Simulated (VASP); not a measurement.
# ScBe5 (P6/mmm) in VASP: a series of runs, part 2 of 2

VASP 6.6.1. Earlier steps stand in the parts before.

**3. Relaxation of cell and atoms, PBE**

This run uses another cell than the first one, of 10.49 Å³/atom, 1.010 times its volume.

Contents of INCAR:

```
SYSTEM = ScBe5
PREC = Accurate ; ENCUT = 600
EDIFF = 1E-7 ; ISMEAR = 0
SIGMA = 0.1 ; LREAL = .False.
LASPH = .True. ; NELM = 60
ALGO = Fast ; ISIF = 3
LWAVE = .False. ; LCHARG = .False.
GGA = PE ; IBRION = 2
NSW = 100 ; EDIFFG = -0.01
```

Contents of KPOINTS:

```
regular mesh
0
Gamma
  9 9 10
  0 0 0
```

Contents of POSCAR:

```
ScBe5
1.0
    4.5365605400      0.0000000000      0.0000000000
   -2.2682802700      3.9287767400      0.0000000000
    0.0000000000      0.0000000000      3.5303111100
Sc Be
1 5
Direct
    0.0000000000      0.0000000000      0.0000000000
    0.3333333400      0.6666666900      0.0000000000
    0.6666666900      0.3333333400      0.0000000000
    0.5000000000      0.0000000000      0.5000000000
    0.5000000000      0.5000000000      0.5000000000
    0.0000000000      0.5000000000      0.5000000000
```

Potentials or basis: VASP PAW PBE potentials, release 64 (Sc_sv, Be).

Launch:

```console
$ cat potpaw_PBE.64/Sc_sv/POTCAR potpaw_PBE.64/Be/POTCAR > POTCAR
$ mpirun -np 1 vasp_std > vasp.out
```

OUTCAR:

```text
SYSTEM = ScBe5
   PREC = Accurate
   ENCUT = 600
   EDIFF = 1E-7
   ISMEAR = 0
   LREAL = .False.
   LASPH = .True.
   NELM = 60
   ISIF = 3
   GGA = PE
   IBRION = 2
   NSW = 100
   EDIFFG = -0.01

 ion  position               nearest neighbor table
   1  0.000  0.000  0.000-   2 2.62   3 2.62   2 2.62   3 2.62   3 2.62   2 2.62   4 2.87   4 2.87
                             4 2.87   4 2.87   6 2.87   6 2.87   6 2.87   5 2.87   5 2.87   6 2.87
   2  0.333  0.667  0.000-   4 2.20   4 2.20   6 2.20   6 2.20   5 2.20   5 2.20   1 2.62   1 2.62
                             1 2.62
   3  0.667  0.333  0.000-   6 2.20   6 2.20   4 2.20   4 2.20   5 2.20   5 2.20   1 2.62   1 2.62
                             1 2.62
   4  0.500  0.000  0.500-   2 2.20   2 2.20   3 2.20   3 2.20   5 2.27   6 2.27   5 2.27   6 2.27
                             1 2.87   1 2.87   1 2.87   1 2.87
   5  0.500  0.500  0.500-   3 2.20   3 2.20   2 2.20   2 2.20   6 2.27   6 2.27   4 2.27   4 2.27
                             1 2.87   1 2.87   1 2.87   1 2.87
   6  0.000  0.500  0.500-   3 2.20   3 2.20   2 2.20   2 2.20   5 2.27   5 2.27   4 2.27   4 2.27
                             1 2.87   1 2.87   1 2.87   1 2.87

  LATTYP: Found a hexagonal cell.
[... 648 lines left out ...]
      4     -22.2200      2.00000
      5      -1.4003      2.00000
      6      -1.4003      2.00000
      7       0.1905      2.00000
      8       4.4329      2.00000
      9       4.4329      2.00000
     10       5.3217      0.02859
     11       5.3244      0.02595
     12       5.3244      0.02595
     13       8.2930      0.00000
     14       8.2930      0.00000

 [... further k-points ...]

------------------------ aborting loop because EDIFF is reached ----------------------------------------

  FORCE on cell =-STRESS in cart. coord.  units (eV):
  Direction    XX          YY          ZZ          XY          YZ          ZX
  --------------------------------------------------------------------------------------
  -------------------------------------------------------------------------------------
  Total       -0.0123991     -0.0123991      0.0280091     -0.0000000      0.0000000     -0.0000000
  in kB       -0.3182933     -0.3182933      0.7190156     -0.0000000      0.0000000     -0.0000000
  external PRESSURE =       0.0274763 kB  Pullay stress =       0.0000000 kB

 VOLUME and BASIS-vectors are now :
 -----------------------------------------------------------------------------
  energy-cutoff  :      600.00
  volume of cell :       62.41
      direct lattice vectors                 reciprocal lattice vectors
     4.523409111 -0.000000000  0.000000000     0.221072199  0.127636092  0.000000000
    -2.261704556  3.917387268  0.000000000     0.000000000  0.255272183  0.000000000
     0.000000000 -0.000000000  3.522162936    -0.000000000 -0.000000000  0.283916451

 POSITION                                       TOTAL-FORCE (eV/Angst)
 -----------------------------------------------------------------------------------
      0.00000     -0.00000      0.00000        -0.000000      0.000000     -0.000000
     -0.00000      2.61159      0.00000        -0.000000     -0.000000      0.000000
      2.26170      1.30580      0.00000         0.000000      0.000000     -0.000000
      2.26170     -0.00000      1.76108         0.000000      0.000000     -0.000000
      1.13085      1.95869      1.76108         0.000000      0.000000     -0.000000
     -1.13085      1.95869      1.76108         0.000000     -0.000000     -0.000000
 -----------------------------------------------------------------------------------
    total drift:                                0.000002      0.000003     -0.000000

  FREE ENERGIE OF THE ION-ELECTRON SYSTEM (eV)
  ---------------------------------------------------
  free  energy   TOTEN  =       -26.2310806010 eV

  energy  without entropy=      -26.2242367994  energy(sigma->0) =      -26.22765870

 reached required accuracy - stopping structural energy minimisation
```

It took 2.5 min on 1 thread of Intel Xeon Platinum 8259CL at 2.50GHz (Skylake/Cascade Lake), shared host; peak memory 0.24 GiB.

Results:

```yaml
Free_energy: -26.2311 eV
Relaxed_volume: 10.40 Å³/atom
Relaxed_cell: a = 4.523 Å, b = 4.523 Å, c = 3.522 Å, α = 90.00°, β = 90.00°, γ = 120.00°
Space_group_after_relaxing_to_0.05_Å: P6/mmm (No. 191)
Energy_gained_by_relaxing: 0.2 meV/atom
Ionic_steps: 2
Pressure_after_relaxing: 0.0 GPa
Band_gap_on_the_k_mesh: none (metal or under the smearing width)
```

Step by step:
| step | energy change (eV) | largest force (eV/Å) | pressure (GPa) | volume (Å³) |
| --- | --- | --- | --- | --- |
| 1 | 0.0000 | 0.0000 | -0.86 | 62.92 |
| 2 | -0.0014 | 0.0000 | 0.00 | 62.41 |

Final structure:
```
CELL_PARAMETERS angstrom
4.52341 0.00000 0.00000
-2.26170 3.91739 0.00000
0.00000 0.00000 3.52216
ATOMIC_POSITIONS crystal
Sc 0.00000 0.00000 0.00000
Be 0.33333 0.66667 0.00000
Be 0.66667 0.33333 0.00000
Be 0.50000 0.00000 0.50000
Be 0.50000 0.50000 0.50000
Be 0.00000 0.50000 0.50000
```

Levels at points of the mesh, in eV from the Fermi level:
```tsv
k point	band 7	band 8	band 9	band 10	band 11	band 12	band 13	band 14
(0.00, 0.00, 0.00)	-2.56	-2.56	-1.45	-0.63	-0.63	-0.01	2.73	2.73
(0.00, 0.00, 0.50)	-2.92	-2.13	-2.13	-0.98	-0.98	3.50	3.92	3.92
```

**4. Single point, PBE**

This run uses another cell than the first one, of 10.49 Å³/atom, 1.010 times its volume.

Contents of INCAR:

```
PREC     = Accurate       # precision mode
ENCUT    = 520            # plane-wave cutoff, eV
EDIFF    = 1E-7           # SCF threshold, eV
ISMEAR   = 0              # smearing method
SIGMA    = 0.1            # smearing width, eV
LREAL    = False          # projectors in reciprocal space
LASPH    = True           # aspherical terms in the spheres
NELM     = 100            # most SCF steps
ALGO     = Fast           # electronic algorithm
ISIF     = 2              # what is computed and relaxed
LWAVE    = False          # write WAVECAR
LCHARG   = True           # write CHGCAR
GGA      = PE             # functional
LELF     = True           # ELF
LVHAR    = True         
NBANDS   = 20             # bands
```

Contents of KPOINTS:

```
regular mesh
0
Gamma
  6 6 6
```

POSCAR is that of step 3.

Launch:

```console
$ cat potpaw_PBE.64/Sc_sv/POTCAR potpaw_PBE.64/Be/POTCAR > POTCAR
$ mpirun -np 1 vasp_std > vasp.out
```

Run time: 42 s. Hardware: 1 thread of Intel Xeon Platinum 8259CL at 2.50GHz (Skylake/Cascade Lake), shared host; peak memory 0.19 GiB.

Results (log left out):

```yaml
Free_energy: -26.2558 eV
Pressure: -0.9 GPa
Band_gap_on_the_k_mesh: none (metal or under the smearing width)
```

Stress tensor (GPa, compression positive):
```
-1.25  0.00  0.00
 0.00 -1.25  0.00
 0.00  0.00 -0.34
```

Levels at points of the mesh, in eV from the Fermi level:
```csv
k point,band 9,band 10,band 11,band 12,band 13,band 14
"(0.00, 0.00, 0.00)",-1.38,-0.58,-0.58,0.03,2.74,2.74
"(0.50, 0.00, 0.00)",-0.89,0.61,0.85,1.45,2.26,2.80
"(0.00, 0.00, 0.50)",-2.07,-0.92,-0.92,3.50,3.93,3.93
"(0.50, 0.00, 0.50)",-1.37,-1.24,-1.04,0.97,1.73,3.02
```

**5. Summary**

```csv
task,cell,k mesh,cutoff (eV),gap on the mesh (eV),pressure (GPa)
single point,"P6/mmm, 10.38 Å³/atom",9 × 9 × 10,520,none,0.1
relaxation of cell and atoms,relaxed,9 × 9 × 10,600,none,0.0
single point,"P6/mmm, 10.49 Å³/atom",6 × 6 × 6,520,none,-0.9
```

Alike in all rows: level PBE; potentials or basis VASP PAW PBE potentials, release 64 (Sc_sv, Be); no spin polarisation; smearing gaussian 0.1 eV.

Total energies depend on the potentials used, so only differences within one code and one set of settings carry meaning.
